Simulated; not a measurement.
This script for the program, Python API starts 6 runs on YAs, space group Fm-3m. What input does the engine get in each?

`kconv.py`
```python
import csv

import dft as az

xtal = (
    az.Lattice.fcc(5.81)
    .space_group(225)
    .atom('Y', (0.5, 0.0, 0.0))
    .atom('As', (0.0, 0.0, 0.0))
    .primitive()
)

calculation = (
    xtal.calculation()
    .accuracy('low')
    .eigensolver('davidson', full_accuracy=True)
    .scf(tolerance=1e-06)
    .occupations('cold', width=0.05)
    .pseudopotentials('nc')
    .functional('r2SCAN')
    .stress()
)

rows = []
for value in [(2, 2, 2), (3, 3, 3), (4, 4, 4), (5, 5, 5), (7, 7, 7), (8, 8, 8)]:
    rep = calculation.kpoints(mesh=value).run(threads=1).report
    rows.append((value, rep['free_energy_ev'] / len(rep['lattice']['sites']), rep['n_iterations'], sum(rep['stress_gpa'][i][i] for i in range(3)) / 3, rep['n_kpoints']))

with open('kconv.csv', 'w', newline='') as handle:
    writer = csv.writer(handle)
    writer.writerow(['mesh', 'F/atom (eV)', 'iterations', 'P (GPa)', 'k-points'])
    writer.writerows([round(v, 5) if isinstance(v, float) else v for v in row] for row in rows)

for row in rows[:-1]:
    shift = 1000 * (row[1] - rows[-1][1])
    print(f'{row[0]}: {shift:+.2f} meV/atom' + ('  (within 5 meV)' if abs(shift) < 5 else ''))
```

Run 1:
```yaml
crystal:
  lattice:
    bravais: fcc
    a: 5.81
  space_group: 225
  atoms:
    - { symbol: "Y", position: [0.5, 0.0, 0.0] }
    - { symbol: As, position: [0.0, 0.0, 0.0] }
  reduce_to_primitive: true
accuracy: low
kpoints:
  mp_grid:
    grid: [2, 2, 2]
hamiltonian:
  xc: r2scan
  pseudopotentials:
    kind: nc
scf:
  convergence:
    dr2_threshold: 1.0e-06
  occupations:
    method: cold
    width: 0.05
  eigensolver:
    kind: davidson
    full_accuracy: true
output:
  stress: true
```

Run 2, against run 1:
```diff
-    grid: [2, 2, 2]
+    grid: [3, 3, 3]
```

Run 3, against run 1:
```diff
-    grid: [2, 2, 2]
+    grid: [4, 4, 4]
```

Run 4, against run 1:
```diff
-    grid: [2, 2, 2]
+    grid: [5, 5, 5]
```

Run 5, against run 1:
```diff
-    grid: [2, 2, 2]
+    grid: [7, 7, 7]
```

Run 6, against run 1:
```diff
-    grid: [2, 2, 2]
+    grid: [8, 8, 8]
```

Output of `python kconv.py`:
```text
DeckWarning: basis.ecutwfc = 1230 eV, auto-derived from the records' recommended cutoffs: set by As (normal level)
DeckWarning: output.stress: scf.convergence.dr2_threshold = 1e-6 eV is looser than the 2e-10 eV advised for a printed stress (1e-10 eV for each atom of the cell: 2). What an SCF threshold leaves in a [...]
(2, 2, 2): +580.56 meV/atom
(3, 3, 3): +127.94 meV/atom
(4, 4, 4): +20.69 meV/atom
(5, 5, 5): +8.12 meV/atom
(7, 7, 7): +0.44 meV/atom  (within 5 meV)
```
(Warnings from the package without file and line, shortened.)

From 7×7×7 on it stays within 5 meV an atom of the value at 8×8×8; the first row (2×2×2) is off by 580.6 meV and the last but one by 0.44 meV. The pressure moves from -0.47 to 0.65 GPa. The last run costs about 5.2 times the first.

Reading the output:
- Such functionals run on norm-conserving files made under PBE, which can move pressures by some GPa.
- Of the deposited cell: the entry's cell lengths or inner coordinates differ somewhat from later room-temperature determinations.
- Pressure is positive in compression.
- The structure is a deposited one; some such entries were measured under pressure or heat, so a shift against it needn't be the functional's error alone.
- Shifts are counted from the finest mesh, which is itself no proven limit.
- Cost: about 70 core-seconds.

(Lines on the test bed's own set-up are left out of the output.)
